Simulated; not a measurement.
## Run on CoH (R-3m) — stretched by 7 % along (1, 1, 1) at fixed volume; spin–orbit coupling, moments along [001]

Computed with an electronic-structure code, DFT, PBE, all-electron LAPW, Dirac equation with spin-orbit coupling.

Command: `dft run input.yaml --threads 3 --pin off --max-ram 6144MiB --backend cpu --events-out ev --progress --plain --runs-dir out`

The folder start holds the state saved by an earlier run of the same cell, from which the iterations begin.

```yaml
crystal:
  lattice:
    - [0.1268737981, 1.9085321312, 1.9085321312]
    - [1.9085321312, 0.1268737981, 1.9085321312]
    - [1.9085321312, 1.9085321312, 0.1268737981]
  atoms:
    - { symbol: Co, position: [0.0, 0.0, 0.0], spin: 1.1, spin_axis: [0.57735027, 0.57735027, 0.57735027] }
    - { symbol: H, position: [0.5, 0.5, 0.5] }
magnetization:
  noncollinear: true
  spin_orbit: true
kpoints:
  mp_grid: { grid: [12, 12, 12] }
scf:
  occupations: { method: fermi_dirac, width: 0.025 }
  convergence: { dr2_threshold: 1.0e-08 }
  max_iter: 60
  lower_state_search: "off"
hamiltonian:
  xc: pbe
  pseudopotentials: { kind: all_electron, lapw: { basis_error: 2.5e-05 } }
output:
  eigenvalues: false
  hubbard: { sites: [{ species: Co, l: d }] }
checkpoint:
  write: state
  compress: false
  write_every: 100000
  read: start
```

Log:

```
Warning: checkpoint.read: spin treatment differs: saved collinear, current noncollinear; the saved charge density seeds this run and the saved magnetisation is carried along the axis that this deck's starting moments share; the saved density holds an absolute magnetisation of 1.3e0 μB; saved orbitals and DFT+U occupations are not carried
settings of this run that can trade accuracy for cost: output.eigenvalues: false. Do not mix this run's numbers with those of runs without the same settings; the input reference describes each key
Co: projections on atomic orbitals take those of the free atom 1s2 2s2 2p6 3s2 3p6 3d7 4s2, of charge +0.00 (hamiltonian.pseudopotentials.projection_atoms)
H: projections on atomic orbitals take those of the free atom 1s1, of charge +0.00 (hamiltonian.pseudopotentials.projection_atoms)
LAPW: plane waves up to 11.379 Å⁻¹, error target 2.5e-5 eV per atom; Dirac's equation on spinors; H in spheres of 0.662 Å, 1 of its electrons in bands; Co in spheres of 1.185 Å, 17 of its electrons in bands (how accurate: hamiltonian.pseudopotentials.lapw.basis_error, Limitations)
Engine: dft
Pseudopotentials: kind: all_electron
Pseudopotential: Co, LAPW, valence charge 17, lapw/all_electron/dirac/gaussian/Co, Dirac's equation, gaussian nucleus
Pseudopotential: H, LAPW, valence charge 1, lapw/all_electron/dirac/gaussian/H, Dirac's equation, gaussian nucleus
Functional definition: PBE
  parameter kappa = 0.804
  parameter beta = 0.06672455060314922
  exchange = pbe_x(kappa = kappa, mu = beta*pi^2/3)
  correlation = pbe_c(beta = beta)
Crystal: 2 atoms, lattice volume = 12.519 Å³
Basis set: ecut = 493.331418131429 eV, 309 PW (Γ), exchange–correlation at level 2
Bands: 26, of which v1, the nominal top of the filled ones, is band 18 counted from 1 (17 counted from 0)
Symmetry: 6 space group operations + 6 with time reversal
Magnetic group: BNS 166.101 (UNI 1331), of the structure as read, at distance tolerance 2.3e-5 Å
k-points: 189 of 1728 (time reversal used)
Non-local potential: Co, projectors of the file, none
Non-local potential: H, projectors of the file, none
Initial density: read from a saved state, or passed on in memory by an earlier SCF of this step, an earlier step, the calling program or the single point that the run made first
Starting moments: Σ|m| = 1.1 μB on 1 of 2 sites; this step starts from the density that it was given
Initial wavefunctions: plane waves of lowest kinetic energy (no species holds an atomic orbital)
Functional: x = pbe(κ = 0.804, μ = 0.2195149727645171), c = pbe(β = 0.06672455060314922)
iter 1 solved again at ethr=8.38e-9 eV; its pass at ethr=1.00e-1 eV (dr2=1.51e-6 eV) is discarded
SCF iter   1: F=—  HF=-37934.232375 eV  |F-HF|=—  |Δ(HF+E_count)|=         —  Δρ=1.28e-4  dr2=2.51e-8  dr2_m=1.42e-6  ethr=8.38e-9  |M|=1.13e0 ∫|m|=1.26e0 μB  β_m=0.30  ⟨swp⟩=5.9  Hψ=49863  notcnv=0
the basis was enlarged: its passes take 26.3 MiB over the memory plan, 3 of 3 planned eigensolver slots
preconditioner: auto → none  [metal: Δε(μ)=0.002 eV  Ē_g=11.506 eV  σ=0.025 eV  W_gap=0.02  n_scr=2 (ndim 8)  ℏωp=33.2 eV  f_vac=0.000  D(μ)=1.32/eV (n_scr^D=14)]
SCF iter   2: F=—  HF=-37934.232366 eV  |F-HF|=—  |Δ(HF+E_count)|=   9.21e-6  Δρ=1.02e-4  dr2=2.76e-7  dr2_m=8.87e-7  ethr=1.40e-10  |M|=1.13e0 ∫|m|=1.26e0 μB  β_m=0.57  ⟨swp⟩=3.0  Hψ=15251  notcnv=0
[...]
SCF iter   6: F=—  HF=-37934.232370 eV  |F-HF|=—  |Δ(HF+E_count)|=   1.02e-8  Δρ=4.39e-6  dr2=1.59e-10  dr2_m=1.66e-9  ethr=5.33e-12  |M|=1.13e0 ∫|m|=1.26e0 μB  β_m=0.93  ⟨swp⟩=3.0  Hψ=14842  notcnv=0
iter 7 did not close the SCF: its close was put off for a basis of augmented plane waves that was refined there (scf_convergence_deferred on its scf_iter line)
SCF iter   7: F=-37934.232370 eV  HF=-37934.232370 eV  |F-HF|=6.40e-10  |Δ(HF+E_count)|=   2.16e-8  Δρ=1.43e-6  dr2=2.40e-10  dr2_m=7.35e-12  ethr=1.43e-12 (applied; sched 1.00e-12)  |M|=1.13e0 ∫|m|=1.26e0 μB  β_m=0.91  ⟨swp⟩=3.0  Hψ=15029  notcnv=0
SCF iter   8: F=—  HF=-37934.232383 eV  |F-HF|=—  |Δ(HF+E_count)|=         —  Δρ=7.03e-7  dr2=5.25e-11  dr2_m=1.05e-11  ethr=1.31e-12 (applied; sched 1.00e-12)  |M|=1.13e0 ∫|m|=1.26e0 μB  β_m=0.91  ⟨swp⟩=3.0  Hψ=13593  notcnv=0
the basis was enlarged: its passes take 34.1 MiB over the memory plan, 3 of 3 planned eigensolver slots
SCF iter   9: F=-37934.232383 eV  HF=-37934.232383 eV  |F-HF|=6.55e-10  |Δ(HF+E_count)|=   4.89e-8  Δρ=1.12e-6  dr2=2.13e-11  dr2_m=1.09e-10  ethr=1.21e-12 (applied; sched 1.00e-12)  |M|=1.13e0 ∫|m|=1.26e0 μB  ⟨swp⟩=2.0  Hψ=12946  notcnv=0
SCF 1 converged in 9 iterations: F = -37934.232383 eV  dr2 = 2.13e-11
SCF converged after 9 iterations
Magnetization: |M| = 1.1315 μB,  M = (+0.6533, +0.6533, +0.6533) μB
Absolute magnetization: 1.2616 μB (∫|m|)
  site 0: m = (+0.6875, +0.6875, +0.6875) μB, |m| = 1.1908 μB  (R = 1.18 Å)
  site 1: m = (-0.0072, -0.0072, -0.0072) μB, |m| = 0.0125 μB  (R = 0.66 Å)
Free energy (F): -37934.232383 eV
Harris-Foulkes:  -37934.232383 eV  (|F-HF|=6.55e-10)
Internal energy: -37934.229695 eV  (E = F + TS)
E sigma→0 (E₀):  -37934.231039 eV
Entropy (-TS):   -0.002688 eV (-1.344 meV/atom)
Fermi energy:    18.145809 eV
--- Per-component energies (eV) ---
  E_band       = -247.170934
  E_kinetic    = 38501.860216
  E_xc         = -1635.749400
  E_electrostatic = -74800.340512  (all electrons and nuclei)
  E_smearing   = -0.002688  (= −TS)
  E_closure    = 0.000000  (closes the sum)
  E_atoms      = -37922.678579  (free atoms, spherical and without spin; not in F)
  Σ components = -37934.232383   (vs F -37934.232383, Δ=0.00e0)
  Basis errors (estimates in eV, not in F): energy 8.4e-6 per atom: plane waves 7.3e-6 (4.1e-6 summed), levels above the bands 4.3e-155, relativity 2.6e-9, radial functions 1.1e-6, core shells 3.9e-9; eigenvalues (radial functions only) 1.9e-7; not estimated: angular momenta, meshes, grids; target (lapw.basis_error) 2.5e-5; muffin-tin radii H 0.662 Å, Co 1.185 Å
--- Occupation matrices: 1 shell (Löwdin-built; ε = 2.00e-2, provisional) ---
  Co0 d_3D: site group D3d (-3m)
  Co0 d_3D spinor Tr n = 7.9499  λ = 0.637 0.642 0.653 0.715 0.725 0.877 0.879 0.932 0.944 0.946  [3× xz 0.33 (T2g 0.98) E1/2g(0.67) | 2× z2 0.48 (Eg 0.97) E1/2g(0.50) | 2× z2 0.49 (Eg 0.99) E1/2g(0.50) | 3× xz 0.33 (T2g 0.99) E1/2g(0.67)]
  Tr n, λ and their labels are of the run-group-symmetrised matrices; stabiliser: 12 of 24 elements of G0×{1,Θ} (closed), max defect 4.7e-15 at τ = 4.2e-3
settings of this run that can trade accuracy for cost: output.eigenvalues: false. Do not mix this run's numbers with those of runs without the same settings; the input reference describes each key
```

occupations.tsv:

```
# site	symbol	l	channel	k	occupation	cluster	real_ylm_label	real_ylm_weight	cubic_label	cubic_weight	pseudocubic_irrep	site_irrep	w_site_irrep	cell_site_irrep	w_cell_site_irrep
# projection_atom_Co: 1s2 2s2 2p6 3s2 3p6 3d7 4s2
# projection_atom_H: 1s1
# site_irrep/w_site_irrep = the cluster's dominant irrep under the shell's site group (Mulliken, in the setting of the per-shell frame z, x; double-valued rows on a spinor block under rep=spin_orbital) and its weight, the cluster's purity; - without a site group
# cell_site_irrep/w_cell_site_irrep = the same under the site's group on the run's cell, the crystal's operations that keep its lattice, with its own per-shell comment where it differs; - as there, and where that group is no smaller or either group is refused
# basis = Löwdin-built
# labels = run-group-symmetrised matrices
# epsilon = 0.02 provisional = true under_converged = false
# stabiliser = 12/24 closed max_defect = 4.7401e-15 tolerance = 0.0042426
# site 0 Co l=2_3D: orbit=0, site group D3d (-3m), |G|=12, z=[0.577350, 0.577350, 0.577350], x=[-0.707107, 0.707107, 0.000000], rep=spin_orbital
0	Co	2_3D	spinor	0	0.637117	0	xz	0.3257	xz	0.3257	T2g	E1/2g	0.6667	-	-
0	Co	2_3D	spinor	1	0.642228	0	xz	0.3257	xz	0.3257	T2g	E1/2g	0.6667	-	-
0	Co	2_3D	spinor	2	0.653184	0	xz	0.3257	xz	0.3257	T2g	E1/2g	0.6667	-	-
0	Co	2_3D	spinor	3	0.715222	1	z2	0.4834	z2	0.4834	Eg	E1/2g	0.5000	-	-
0	Co	2_3D	spinor	4	0.724720	1	z2	0.4834	z2	0.4834	Eg	E1/2g	0.5000	-	-
0	Co	2_3D	spinor	5	0.877170	2	z2	0.4935	z2	0.4935	Eg	E1/2g	0.5000	-	-
0	Co	2_3D	spinor	6	0.878505	2	z2	0.4935	z2	0.4935	Eg	E1/2g	0.5000	-	-
0	Co	2_3D	spinor	7	0.932184	3	xz	0.3307	xz	0.3307	T2g	E1/2g	0.6667	-	-
0	Co	2_3D	spinor	8	0.944035	3	xz	0.3307	xz	0.3307	T2g	E1/2g	0.6667	-	-
0	Co	2_3D	spinor	9	0.945531	3	xz	0.3307	xz	0.3307	T2g	E1/2g	0.6667	-	-
# Tr n = 7.949898
```

Site moments (μB): Co1 (0.69, 0.69, 0.69); H2 (-0.01, -0.01, -0.01). Cell moment 1.13 μB.

The runs typed with the search for lower states off end where their start leads. These are results for the start and cell typed. The real compound can order otherwise, in a larger cell, or not at all, since semilocal functionals at zero temperature often overstate magnetism.

It took 86 s on 3 threads of Arm Neoverse V2, with other jobs on the host, peak memory 1.1 GiB.
